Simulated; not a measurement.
## AgAu under changes of volume

One of the cells (17.408 Å³/atom); the others are scaled copies at fixed shape and fractional positions:

```
Au Ag
1.0
     1.45759    0.84154    4.73064
    -1.45759    0.84154    4.73064
     0.00000   -1.68308    4.73064
Au Ag
1 1
Direct
  0.50000 0.50000 0.50000
  0.00000 0.00000 0.00000
```

The cell comes from a database or a generator and needn't be the stable form of this composition.

| Property | Result |
| --- | --- |
| Program | unnamed code |
| Functional | PBEsol |
| Potentials or basis | built-in PAW |
| Cutoff | 420 eV (not typed: the program's choice for these potentials) |
| k mesh | 11 × 11 × 11 |
| Occupations | fermi-dirac, width 0.05 eV |
| Spin | no spin polarisation |

```csv
volume (Å³/atom),energy over the lowest point (meV/atom),pressure (GPa)
16.364,5.19,4.1
16.712,0.00,0.7
17.060,1.64,-2.2
17.408,?,?
17.756,21.94,-6.9
18.104,39.11,-8.8
18.453,60.14,-10.5
```

**Question.** What does the run at 17.408 Å³/atom give?

**Answer.** Energy over the lowest point 9.22 meV/atom; pressure -4.7 GPa.

Worked out: A Birch-Murnaghan fit of order 3 (a polynomial in V^(-2/3)) to the other rows has its minimum at 16.80 Å³/atom with B0 = V·E''(V) = 147 GPa and B' = 5.9 at fixed shape and positions, which overstates the stiffness. It gives 9.23 meV/atom at 17.408 Å³/atom, against the run's 9.22, and -dE/dV = -4.7 GPa, against -4.7.

Energies are extrapolated to zero smearing.

Caveats: the PAW data sets come from PBE, with cores solved anew for the run's functional, which leaves a small shift of forces and pressure.

Timing: 7 timed runs behind this (PBEsol single point; inputs of 2 atoms) took 4 to 6.6 s of wall time each (median 4.5 s), on one thread of Intel Xeon at 2.3 GHz. Launch command: `dft run input.yaml --threads 1 --pin off --max-ram 3584MiB --backend cpu --events-out ev --progress --plain --runs-dir out`. The hosts were shared with other jobs. The program was a development build.
